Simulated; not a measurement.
The cell is COD entry 1536802, as deposited and not checked against the literature; nothing was relaxed.

PbClF: DFT, PBE, PAW with the program's default frozen-core files, scalar-relativistic.

```yaml
crystal:
  lattice:
    - [4.1062, 0.0, 0.0]
    - [0.0, 4.1062, 0.0]
    - [0.0, 0.0, 7.2264]
  atoms:
    - { symbol: Pb, position: [0.5, 0.0, 0.2055] }
    - { symbol: Pb, position: [0.0, 0.5, 0.7945] }
    - { symbol: Cl, position: [0.5, 0.0, 0.6485] }
    - { symbol: Cl, position: [0.0, 0.5, 0.3515] }
    - { symbol: F, position: [0.0, 0.0, 0.0] }
    - { symbol: F, position: [0.5, 0.5, 0.0] }
kpoints:
  mp_grid: { grid: [5, 5, 3] }
  band_path:
    path:
      - [0.0, 0.0, 0.0]
      - [0.0, 0.5, 0.0]
      - [0.5, 0.5, 0.0]
      - [0.0, 0.0, 0.0]
      - [0.0, 0.0, 0.5]
      - [0.0, 0.5, 0.5]
      - [0.5, 0.5, 0.5]
      - [0.0, 0.0, 0.5]
      - [0.0, 0.5, 0.0]
    npoints: 8
scf:
  occupations: { method: fermi_dirac, width: 0.01 }
hamiltonian:
  xc: pbe
  pseudopotentials: { kind: paw }
output:
  forces: true
  stress: true
  eigenvalues: true
  efg: { contact_densities: true }
  populations: true
  bader: true
  dos: { projected: true, de: 0.2, e_range: [-14, 8] }
```

Output:

```
Pb: output.efg is read without spin–orbit coupling, which moves field gradients at and beside such atoms by some per cent and up to a factor of two; PAW files take it under magnetization.noncollinear and magnetization.spin_orbit
Engine: dft
Pseudopotentials: kind: paw
Pseudopotential: Pb, paw, valence charge 14, recommended cutoff 420 eV (normal)
Pseudopotential: Cl, paw, valence charge 7, recommended cutoff 420 eV (normal)
Pseudopotential: F, paw, valence charge 7, recommended cutoff 420 eV (normal)
Functional definition: PBE
  parameter kappa = 0.804
  parameter beta = 0.06672455060314922
  exchange = pbe_x(kappa = kappa, mu = beta*pi^2/3)
  correlation = pbe_c(beta = beta)
Crystal: 6 atoms, lattice volume = 121.843 Å³
Basis set: ecut = 420 eV, 2385 PW (Γ), exchange–correlation on 60×60×100 points (8 copies of the dense FFT grid, shifted against one another)
Bands: 34, of which v1, the nominal top of the filled ones, is band 28 counted from 1 (27 counted from 0)
Symmetry: 16 space group operations
Space group: P4/nmm (ITA 129), of the structure as read, at distance tolerance 5.0e-5 Å
k-points: 12 of 75
Non-local potential: Pb, projectors of the file, l = 0: 2, l = 1: 2, l = 2: 2, l = 3: 2
Non-local potential: Cl, projectors of the file, l = 0: 2, l = 1: 2, l = 2: 2
Non-local potential: F, projectors of the file, l = 0: 2, l = 1: 2, l = 2: 1
PAW form: soft (Blöchl's): semilocal exchange-correlation on the pseudo side does not see the compensation charge
PAW one-centre angular grid: Pb, 590 points (default); XC on 64 Gauss nodes
PAW one-centre angular grid: Cl, 110 points (default); XC on 64 Gauss nodes
PAW one-centre angular grid: F, 110 points (default); XC on 64 Gauss nodes
Initial density: superposition of atomic densities (neutral atoms: chi_scale 0, normalization atom), corrected by the library's trained network
Initial wavefunctions: pseudopotential atomic-orbital guess
Functional: x = pbe(κ = 0.804, μ = 0.2195149727645171), c = pbe(β = 0.06672455060314922)
SCF iter   1: F=—  HF=-27593.719251 eV  |F-HF|=—  |Δ(HF+E_count)|=         —  Δρ=8.92e-4  dr2=5.64e-4  ethr=1.77e-3  ⟨swp⟩=7.8  Hψ=1787  notcnv=0
preconditioner: auto → Resta (q_TF=auto, 2.397 Å⁻¹)  ε∞=3.9  [insulator: Δε(μ)=3.712 eV  Ē_g=14.865 eV  σ=0.010 eV  W_gap=1.00  n_scr=36 (ndim 8)  ℏωp=25.2 eV  f_vac=0.013  D(μ)=0.00/eV (n_scr^D=0)  ε∞_Penn≈3.9]
SCF iter   2: F=—  HF=-27593.721464 eV  |F-HF|=—  |Δ(HF+E_count)|=   2.21e-3  Δρ=4.76e-4  dr2=1.15e-4  ethr=1.01e-6  ⟨swp⟩=2.9  Hψ=1004  notcnv=0  defer=19
SCF iter   3: F=—  HF=-27593.721793 eV  |F-HF|=—  |Δ(HF+E_count)|=   3.29e-4  Δρ=1.51e-4  dr2=1.41e-5  ethr=2.06e-7  ⟨swp⟩=2.0  Hψ=770  notcnv=0  defer=19
SCF iter   4: F=—  HF=-27593.721764 eV  |F-HF|=—  |Δ(HF+E_count)|=   2.94e-5  Δρ=6.81e-5  dr2=3.75e-6  ethr=2.52e-8  ⟨swp⟩=2.0  Hψ=724  notcnv=0  defer=19
SCF iter   5: F=—  HF=-27593.721765 eV  |F-HF|=—  |Δ(HF+E_count)|=   1.36e-6  Δρ=1.31e-5  dr2=1.44e-7  ethr=6.69e-9  ⟨swp⟩=2.0  Hψ=707  notcnv=0  defer=19
SCF iter   6: F=-27593.721766 eV  HF=-27593.721766 eV  |F-HF|=2.26e-8  |Δ(HF+E_count)|=   3.11e-7  Δρ=3.51e-6  dr2=1.33e-8  ethr=1.79e-10  ⟨swp⟩=7.8  Hψ=1676  notcnv=0
SCF 1 converged in 6 iterations: F = -27593.721766 eV  dr2 = 1.33e-8
  greatest PAW one-centre occupation: 0.983 electrons in one spin orbital (limit 2), on the Pb atom at site 1 (counted from 0), in its partial waves of l = 2
NSCF: frozen V_eff on 65 k-points
SCF converged after 6 iterations
Free energy (F): -27593.721766 eV
Harris-Foulkes:  -27593.721766 eV  (|F-HF|=2.26e-8)
Internal energy: -27593.721766 eV  (E = F + TS)
E sigma→0 (E₀):  -27593.721766 eV
Fermi energy:    7.505074 eV
--- Per-component energies (eV) ---
  E_band       = -193.731858
  E_kinetic    = 1307.019074
  E_local      = -4127.488833  (includes V_loc(G=0)·N_el)
  E_nonlocal   = 904.203936
  E_hartree    = 1609.495331
  E_xc         = -817.820946
  E_vxc        = -715.872177  (∫ρ·V_xc dr)
  E_paw        = -22522.225396  (= ΣΔE_a)
  E_vpaw       = -780.590777  (= ΣTr[D̂ρ^β])
  E_aug_tail   = 0.004383  (compensation charges beyond the density's cutoff)
  E_ewald      = -3946.909314
  E_smearing   = -0.000000  (= −TS)
  E_closure    = 0.000000  (closes the sum)
  Σ components = -27593.721766   (vs F -27593.721766, Δ=0.00e0)
--- Forces (eV/Å), atoms counted from 1 ---
  atom   1  Pb     0.00000000     0.00000000     0.16833613
  atom   2  Pb    -0.00000000     0.00000000    -0.16833613
  atom   3  Cl    -0.00000000     0.00000000    -0.04436788
  atom   4  Cl     0.00000000     0.00000000     0.04436788
  atom   5  F     -0.00000000     0.00000000     0.00000000
  atom   6  F      0.00000000     0.00000000    -0.00000000
  max |Σ_I F_I| component: 2.08e-17 eV/Å
--- Stress (GPa, compression-positive) ---
        2.341838      -0.000000      -0.000000
       -0.000000       2.341838      -0.000000
       -0.000000      -0.000000       2.490581
  P = ⅓ Tr σ = 2.3914 GPa (23.914 kbar)
--- PAW observables at the nuclei: V_zz in 10²¹ V/m², potentials from the cell's mean, atoms counted from 1 ---
  atom   1  Pb V_zz =    +3.404972   η = 0.0000   by run symmetry: allowed
            electrostatic potential = -17476.691994 V   contact ρ = 16532894.533838 e/Å³
  atom   2  Pb V_zz =    +3.404972   η = 0.0000   by run symmetry: allowed
            electrostatic potential = -17476.691994 V   contact ρ = 16532894.533838 e/Å³
  atom   3  Cl V_zz =    -2.979204   η = 0.0000   by run symmetry: allowed
            electrostatic potential = -1778.888436 V   contact ρ = 24095.806535 e/Å³
  atom   4  Cl V_zz =    -2.979204   η = 0.0000   by run symmetry: allowed
            electrostatic potential = -1778.888436 V   contact ρ = 24095.806535 e/Å³
  atom   5  F  V_zz =    +0.414516   η = 0.0000   by run symmetry: allowed
            electrostatic potential = -740.475094 V   contact ρ = 3128.697876 e/Å³
  atom   6  F  V_zz =    +0.414516   η = 0.0000   by run symmetry: allowed
            electrostatic potential = -740.475094 V   contact ρ = 3128.697876 e/Å³
--- Band table (eV; the first three rows and the last of 12) ---
  k-point 0: bands = ["-16.0064", "-15.5791", "-9.4097", "-9.3959", "-9.3709", "-9.3709", "-9.3516", "-9.3190", "-9.3182", "-9.3182", "-9.3061", "-9.2597", "-7.7570", "-7.2134", "-1.0021", "0.5815", "1.8088", "1.8088", "2.9628", "3.3059", "3.3059", "3.8293", "3.8729", "4.2207", "4.2207", "4.6998", "4.6998", "5.4010", "10.1222", "11.1570", "12.2185", "12.2185", "13.1475", "13.1475"]
  k-point 1: bands = ["-16.0063", "-15.5791", "-9.3964", "-9.3934", "-9.3685", "-9.3685", "-9.3642", "-9.3206", "-9.3206", "-9.3186", "-9.3064", "-9.2592", "-7.7750", "-7.2055", "-0.7670", "0.1907", "1.8363", "1.8363", "2.9627", "3.3029", "3.3029", "3.4991", "4.0452", "4.0452", "4.5517", "4.8532", "4.8532", "5.6037", "9.3564", "10.8409", "12.4339", "12.4339", "12.9136", "12.9136"]
  k-point 2: bands = ["-15.9637", "-15.6181", "-9.3931", "-9.3822", "-9.3759", "-9.3664", "-9.3425", "-9.3353", "-9.3167", "-9.3139", "-9.3126", "-9.2439", "-7.6487", "-7.2016", "-1.1184", "0.1214", "1.8691", "1.9623", "2.7492", "3.1335", "3.1692", "3.4179", "3.9040", "4.3402", "4.6532", "4.7699", "5.2503", "5.3862", "10.4379", "11.2581", "11.3804", "11.7588", "12.1394", "12.6572"]
  k-point 11: bands = ["-15.7983", "-15.7575", "-9.4285", "-9.4252", "-9.3438", "-9.3310", "-9.3277", "-9.3217", "-9.3183", "-9.3090", "-9.2517", "-9.2318", "-7.1875", "-7.1278", "-0.9739", "-0.8657", "1.6764", "1.8002", "2.6617", "3.1639", "3.1986", "3.5156", "3.6062", "3.9660", "4.2728", "4.4725", "4.8876", "4.9251", "10.2257", "10.9394", "11.6737", "11.9828", "12.2857", "12.4017"]
--- Löwdin populations: 6 sites ---
  site symbol       q [e]
     0     Pb     13.0254
     1     Pb     13.0254
     2     Cl      7.3798
     3     Cl      7.3798
     4      F      7.5201
     5      F      7.5201
  spilling = 0.002671 (of n_electrons = 56.000000)
--- Bader charges: 6 sites ---
  site symbol  charge [e]  shift [e]
     0     Pb      1.4557     0.0000
     1     Pb      1.4557     0.0000
     2     Cl     -0.6822     0.0000
     3     Cl     -0.6822     0.0000
     4      F     -0.7735     0.0000
     5      F     -0.7735     0.0000
  estimated error of the sums over rays = 1.4e-4 e
```

populations.tsv:

```
# site	symbol	l	j	q
# orbitals = lowdin
# n_electrons = 56.000000
# spilling = 0.002671
0	Pb	0_6S	-	1.956722
0	Pb	1_6P	-	1.070760
0	Pb	2_5D	-	9.997869
1	Pb	0_6S	-	1.956722
1	Pb	1_6P	-	1.070760
1	Pb	2_5D	-	9.997869
2	Cl	0_3S	-	1.903303
2	Cl	1_3P	-	5.476478
3	Cl	0_3S	-	1.903303
3	Cl	1_3P	-	5.476478
4	F	0_2S	-	1.913711
4	F	1_2P	-	5.606378
5	F	0_2S	-	1.913711
5	F	1_2P	-	5.606378
```

bader_charges.tsv:

```
# site	symbol	x_ang	y_ang	z_ang	partial_charge_e	electrons	volume_ang3	relative_density_drop	shared_charge_e	partial_wave_shift_e
# quadrature_error_electrons = 1.4e-4
0	Pb	2.0531	0.0000	1.4850	1.45566	80.54434	20.98	-	1.45566	0.00001
1	Pb	0.0000	2.0531	5.7414	1.45566	80.54434	20.98	-	1.45566	0.00001
2	Cl	2.0531	0.0000	4.6863	-0.68217	17.68217	27.15	-	-0.68217	0.00000
3	Cl	0.0000	2.0531	2.5401	-0.68216	17.68216	27.15	-	-0.68216	0.00000
4	F	0.0000	0.0000	0.0000	-0.77350	9.77350	12.79	-	-0.77350	0.00001
5	F	2.0531	2.0531	0.0000	-0.77349	9.77349	12.79	-	-0.77349	0.00001
```

Time and hardware: the run behind this (6 atoms in its input) took 18 s of wall time on 2 threads (processor not recorded). The program was a development build.
